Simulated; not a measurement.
# YNi2P2: the effect of target pressure

YNi2P2:

```
Y Ni P
1.0
    -1.92950    1.92950    4.66600
     1.92950   -1.92950    4.66600
     1.92950    1.92950   -4.66600
Y Ni P
1 2 2
Direct
  0.00000 0.00000 0.00000
  0.25000 0.75000 0.50000
  0.75000 0.25000 0.50000
  0.62500 0.62500 0.00000
  0.37500 0.37500 0.00000
```

Alike in all runs:

- Program: an electronic-structure code
- Task: relaxation of cell and atoms
- Functional: LDA
- Potentials or basis: built-in PAW
- Cutoff: 420 eV (not typed: the program's choice for these potentials)
- k mesh: 7 × 7 × 7
- Occupations: fermi-dirac, width 0.05 eV
- Spin: collinear spin, ferromagnetic start
- Starting moments: [0.0, 1.0, 1.0, 0.0, 0.0] μB

Each run relaxes the cell or the atoms first.

```tsv
target pressure	target pressure	relaxed volume (Å³/atom)
0 GPa	-	13.31
2 GPa	2 GPa	13.16
5 GPa	5 GPa	?
```

**Question.** What does the run with target pressure 5 GPa give?

**Answer.** Relaxed volume 12.96 Å³/atom.

Caveats: the plane-wave basis is chosen anew once the cell has moved, so the energies of steps on either side of that aren't comparable; the PAW data sets come from PBE, with cores solved anew for the run's functional, which leaves a small shift of forces and pressure; the starting moments weren't kept.

Cost: 3 timed runs behind this (LDA cell relaxation; inputs of 5 atoms) took 51 s of wall time each, on 2 threads of Arm Neoverse V1. Launch command: `dft run input.yaml --threads 2 --pin off --max-ram 5632MiB --backend cpu --events-out ev --progress --plain --runs-dir out`. The hosts were shared with other jobs. The program was a development build.
